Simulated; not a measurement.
# Ti3Nb (I4/mmm): convergence with scf convergence dr2 threshold

Aim: find how far scf convergence dr2 threshold must go before the results for Ti3Nb settle, at r2SCAN. This setting moves, with any that are tied to it; all else stays.

Everything below comes from runs of the program. Logs are shortened: lines on timing, memory, paths and dates and some standing lists are left out, and cuts for length are marked.

### 1 The crystal as given

It takes space group I4/mmm (No. 139, tetragonal). Conventional cell: a = 3.955 Å, b = 3.955 Å, c = 8.983 Å, α = 90.00°, β = 90.00°, γ = 90.00°. Nb (site symmetry 4/mmm) has 12 Ti at 2.80 to 2.99 Å as nearest neighbours. Ti (site symmetry 4/mmm) is surrounded by 4 Nb at 2.80 Å and 8 Ti at 2.99 Å. Around Ti (site symmetry -4m2) lie 8 Ti at 2.80 to 2.99 Å and 4 Nb at 2.99 Å.

The cell comes from a database or a generator and needn't be the stable form of this composition.

### 2 With scf convergence dr2 threshold 0.01

Contents of input.yaml:

```yaml
crystal:
  lattice:
    - [-1.977571, 1.977571, 4.491512]
    - [1.977571, -1.977571, 4.491512]
    - [1.977571, 1.977571, -4.491512]
  atoms:
    - { symbol: Nb, position: [0.0, 0.0, 0.0] }
    - { symbol: Ti, position: [0.5, 0.5, 0.0] }
    - { symbol: Ti, position: [0.25, 0.75, 0.5] }
    - { symbol: Ti, position: [0.75, 0.25, 0.5] }
hamiltonian:
  xc: r2scan
  pseudopotentials: { kind: paw_fr }
magnetization:
  noncollinear: true
  spin_orbit: true
kpoints:
  mp_grid: { grid: [8, 8, 8] }
scf:
  occupations: { method: gaussian, width: 0.1 }
  convergence: { dr2_threshold: 0.01 }
output:
  forces: true
  stress: true
  eigenvalues: true
```

Potentials or basis: built-in PAW.

The run is started by

```
$ dft run input.yaml --threads 2 --pin off --max-ram 5632MiB --backend cpu --events-out ev --progress --plain --runs-dir out
```

It took 19 s on 2 threads of AMD EPYC 9R45 (Zen 5), shared host; peak memory 1.1 GiB.

What came out:

| Item | Value |
| --- | --- |
| Free energy | -12068.7006 eV |
| Pressure | -0.8 GPa |
| Band gap on the k mesh | none (metal or under the smearing width) |

### 3 With scf convergence dr2 threshold 0.001

input.yaml, as its differences from that of step 2:

```diff
@@ -20,3 +20,3 @@
   occupations: { method: gaussian, width: 0.1 }
-  convergence: { dr2_threshold: 0.01 }
+  convergence: { dr2_threshold: 0.001 }
 output:
```

Potentials or basis: built-in PAW.

The run is started by

```
$ dft run input.yaml --threads 2 --pin off --max-ram 5632MiB --backend cpu --events-out ev --progress --plain --runs-dir out
```

Run time: 23 s. Hardware: 2 threads of AMD EPYC 9R45 (Zen 5), shared host; peak memory 1.2 GiB.

What came out:

```
Free energy            : -12068.7022 eV
Pressure               : -0.9 GPa
Band gap on the k mesh : none (metal or under the smearing width)
```

### 4 With scf convergence dr2 threshold 0.0001

input.yaml, as its differences from that of step 3:

```diff
@@ -20,3 +20,3 @@
   occupations: { method: gaussian, width: 0.1 }
-  convergence: { dr2_threshold: 0.001 }
+  convergence: { dr2_threshold: 0.0001 }
 output:
```

The run is started by

```
$ dft run input.yaml --threads 2 --pin off --max-ram 5632MiB --backend cpu --events-out ev --progress --plain --runs-dir out
```

Run time: 21 s. Hardware: 2 threads of AMD EPYC 9R45 (Zen 5), shared host; peak memory 1.2 GiB.

What came out:

* Free energy: -12068.7023 eV
* Pressure: -0.9 GPa
* Band gap on the k mesh: none (metal or under the smearing width)

### 5 With scf convergence dr2 threshold 1e-05

input.yaml, as its differences from that of step 4:

```diff
@@ -20,3 +20,3 @@
   occupations: { method: gaussian, width: 0.1 }
-  convergence: { dr2_threshold: 0.0001 }
+  convergence: { dr2_threshold: 1.0e-05 }
 output:
```

The run is started by

```
$ dft run input.yaml --threads 2 --pin off --max-ram 5632MiB --backend cpu --events-out ev --progress --plain --runs-dir out
```

It took 21 s on 2 threads of AMD EPYC 9R45 (Zen 5), shared host; peak memory 1.2 GiB.

Results:

* Free energy: -12068.7023 eV
* Pressure: -0.9 GPa
* Band gap on the k mesh: none (metal or under the smearing width)

### 6 With scf convergence dr2 threshold 1e-06

input.yaml, as its differences from that of step 5:

```diff
@@ -20,3 +20,3 @@
   occupations: { method: gaussian, width: 0.1 }
-  convergence: { dr2_threshold: 1.0e-05 }
+  convergence: { dr2_threshold: 1.0e-06 }
 output:
```

Potentials or basis: built-in PAW.

The run is started by

```
$ dft run input.yaml --threads 2 --pin off --max-ram 5632MiB --backend cpu --events-out ev --progress --plain --runs-dir out
```

It took 21 s on 2 threads of AMD EPYC 9R45 (Zen 5), shared host; peak memory 1.2 GiB.

It converged, with:

```yaml
Free_energy: -12068.7023 eV
Pressure: -0.9 GPa
Band_gap_on_the_k_mesh: none (metal or under the smearing width)
```

### 7 With scf convergence dr2 threshold 1e-07

input.yaml, as its differences from that of step 6:

```diff
@@ -20,3 +20,3 @@
   occupations: { method: gaussian, width: 0.1 }
-  convergence: { dr2_threshold: 1.0e-06 }
+  convergence: { dr2_threshold: 1.0e-07 }
 output:
```

The run is started by

```
$ dft run input.yaml --threads 2 --pin off --max-ram 5632MiB --backend cpu --events-out ev --progress --plain --runs-dir out
```

It took 24 s on 2 threads of AMD EPYC 9R45 (Zen 5), shared host; peak memory 1.2 GiB.

Results (log left out):

```
Free energy            : -12068.7023 eV
Pressure               : -0.9 GPa
Band gap on the k mesh : none (metal or under the smearing width)
```

### 8 With scf convergence dr2 threshold 1e-09

input.yaml, as its differences from that of step 7:

```diff
@@ -20,3 +20,3 @@
   occupations: { method: gaussian, width: 0.1 }
-  convergence: { dr2_threshold: 1.0e-07 }
+  convergence: { dr2_threshold: 1.0e-09 }
 output:
```

The run is started by

```
$ dft run input.yaml --threads 2 --pin off --max-ram 5632MiB --backend cpu --events-out ev --progress --plain --runs-dir out
```

It took 23 s on 2 threads of AMD EPYC 9R45 (Zen 5), shared host; peak memory 1.2 GiB.

The run converged. Its results:

| Property | Result |
| --- | --- |
| Free energy | -12068.7023 eV |
| Pressure | -0.9 GPa |
| Band gap on the k mesh | none (metal or under the smearing width) |

### 9 With scf convergence dr2 threshold 1e-11

input.yaml, as its differences from that of step 8:

```diff
@@ -20,3 +20,3 @@
   occupations: { method: gaussian, width: 0.1 }
-  convergence: { dr2_threshold: 1.0e-09 }
+  convergence: { dr2_threshold: 1.0e-11 }
 output:
```

Potentials or basis: built-in PAW.

The run is started by

```
$ dft run input.yaml --threads 2 --pin off --max-ram 5632MiB --backend cpu --events-out ev --progress --plain --runs-dir out
```

What it wrote:

```text
Warning: RAYON_NUM_THREADS=2 ignored (pool sized by the plan → 2); use --threads N
Engine: dft, x86_64-unknown-linux-gnu
Pseudopotentials: kind: paw_fr
Pseudopotential: Nb, paw_fr, valence charge 13, recommended cutoff 500 eV (meta_gga), Nb.paw#standard-fr
Pseudopotential: Ti, paw_fr, valence charge 12, recommended cutoff 500 eV (meta_gga), Ti.paw#standard-fr
Functional definition: r2SCAN
  parameter k0 = 0.174
  parameter k1 = 0.065
  parameter a1 = 4.9479
  exchange = r2scan_x(k0 = k0, k1 = k1, a1 = a1)
  correlation = r2scan_c
[... 63 lines left out ...]
  E_core_change = -0.952355  (= ΣΔE_core)
  E_smearing   = -0.028651  (= −TS)
  E_closure    = 0.000000  (closes the sum)
  Σ components = -12068.702336   (vs F -12068.702336, Δ=0.00e0)
--- Forces (eV/Å), atoms counted from 1 ---
  atom   1  Nb     0.00000000     0.00000000    -0.00000000
  atom   2  Ti     0.00000000    -0.00000000    -0.00000000
  atom   3  Ti    -0.00000000    -0.00000000     0.00000000
  atom   4  Ti     0.00000000     0.00000000     0.00000000
  max |Σ_I F_I| component: 2.60e-18 eV/Å
--- Stress (GPa, compression-positive) ---
       -0.484413       0.000000       0.000000
        0.000000      -0.484413      -0.000000
        0.000000       0.000000      -1.663918
  P = ⅓ Tr σ = -0.8776 GPa (-8.776 kbar)
--- Band table (eV; the first three rows and the last of 59) ---
  k-point 0: bands = ["-44.6760", "-44.6760", "-44.5317", "-44.5317", "-44.5155", "-44.5155", "-41.6458", "-41.6458", "-20.3921", "-20.3921", "-20.2873", "-20.2873", "-20.1007", "-20.1007", "-19.8295", "-19.8295", "-19.6633", "-19.6633", "-19.5908", "-19.5908", "-19.5782", "-19.5782", "-19.3681", "-19.3681", "-19.3650", "-19.3650", "-18.3981", "-18.3981", "-16.3621", "-16.3621", "-16.3454", "-16.3454", "7.9370", "7.9370", "11.3131", "11.3131", "11.8034", "11.8034", "12.3581", "12.3581", "12.5448", "12.5448", "13.6680", "13.6680", "13.6834", "13.6834", "14.1922", "14.1922", "14.2236", "14.2236", "14.5455", "14.5455", "15.7420", "15.7420", "15.7715", "15.7715", "15.9944", "15.9944", "16.4277", "16.4277"]
  k-point 1: bands = ["-44.6650", "-44.6650", "-44.5411", "-44.5411", "-44.5159", "-44.5159", "-41.6466", "-41.6466", "-20.3759", "-20.3759", "-20.2814", "-20.2814", "-20.1093", "-20.1093", "-19.8016", "-19.8016", "-19.6667", "-19.6667", "-19.6246", "-19.6246", "-19.5385", "-19.5385", "-19.4048", "-19.4048", "-19.3679", "-19.3679", "-18.4128", "-18.4128", "-16.3815", "-16.3815", "-16.3492", "-16.3492", "8.3330", "8.3330", "11.6255", "11.6255", "12.1225", "12.1225", "12.5803", "12.5803", "12.7672", "12.7672", "13.1895", "13.1895", "13.7281", "13.7281", "13.9472", "13.9472", "14.4427", "14.4427", "14.7491", "14.7491", "15.2685", "15.2685", "15.4034", "15.4034", "15.8794", "15.8794", "16.5361", "16.5361"]
  k-point 2: bands = ["-44.6377", "-44.6377", "-44.5635", "-44.5635", "-44.5178", "-44.5178", "-41.6478", "-41.6478", "-20.3580", "-20.3580", "-20.2779", "-20.2779", "-20.1541", "-20.1541", "-19.7441", "-19.7441", "-19.6892", "-19.6892", "-19.6415", "-19.6415", "-19.4940", "-19.4940", "-19.4594", "-19.4594", "-19.3765", "-19.3765", "-18.4220", "-18.4220", "-16.4066", "-16.4066", "-16.3532", "-16.3532", "9.4110", "9.4110", "12.2663", "12.2663", "12.3152", "12.3152", "12.7298", "12.7298", "13.0211", "13.0211", "13.2368", "13.2368", "13.3853", "13.3853", "14.0404", "14.0404", "14.5919", "14.5919", "14.9149", "14.9149", "15.0484", "15.0484", "15.0629", "15.0629", "15.9528", "15.9528", "15.9856", "15.9856"]
  k-point 58: bands = ["-44.6613", "-44.6613", "-44.5318", "-44.5318", "-44.5295", "-44.5295", "-41.6476", "-41.6476", "-20.4058", "-20.4058", "-20.2290", "-20.2290", "-20.1366", "-20.1366", "-19.8253", "-19.8253", "-19.6181", "-19.6181", "-19.5254", "-19.5254", "-19.5201", "-19.5201", "-19.5144", "-19.5144", "-19.3761", "-19.3761", "-18.4089", "-18.4089", "-16.3683", "-16.3683", "-16.3586", "-16.3586", "9.9585", "9.9585", "10.1609", "10.1609", "11.0735", "11.0735", "11.5958", "11.5958", "12.2073", "12.2073", "12.2203", "12.2203", "13.0158", "13.0158", "13.6603", "13.6603", "14.7816", "14.7816", "15.0423", "15.0423", "16.8136", "16.8136", "16.8380", "16.8380", "17.0646", "17.0646", "17.1035", "17.1035"]
```

It took 28 s on 2 threads of AMD EPYC 9R45 (Zen 5), shared host; peak memory 1.2 GiB.

Results:

* Free energy: -12068.7023 eV
* Pressure: -0.9 GPa
* Band gap on the k mesh: none (metal or under the smearing width)

### 10 The series at a glance

| scf convergence dr2 threshold | energy less the tightest run, at zero smearing (meV/atom) | pressure (GPa) | SCF cycles | CPU time (s) | peak memory (GiB) |
| --- | --- | --- | --- | --- | --- |
| 0.01 | 0.43 | -0.79 | 6 | 38 | 1.1 |
| 0.001 | 0.02 | -0.88 | 8 | 45 | 1.2 |
| 0.0001 | 0.00 | -0.88 | 9 | 40 | 1.2 |
| 1e-05 | 0.00 | -0.88 | 9 | 42 | 1.2 |
| 1e-06 | 0.00 | -0.88 | 10 | 41 | 1.2 |
| 1e-07 | 0.00 | -0.88 | 11 | 47 | 1.2 |
| 1e-09 | 0.00 | -0.88 | 12 | 46 | 1.2 |
| 1e-11 | 0.00 | -0.88 | 15 | 55 | 1.2 |

Against the tightest run, the energy stays within 1 meV/atom from 0.01 on; the pressure stays within 0.1 GPa from 0.01 on. The tightest run that finished is the yardstick and may itself not be fully converged.

Caveats: the PAW data sets come from PBE, with cores solved anew for the run's functional, which leaves a small shift of forces and pressure.
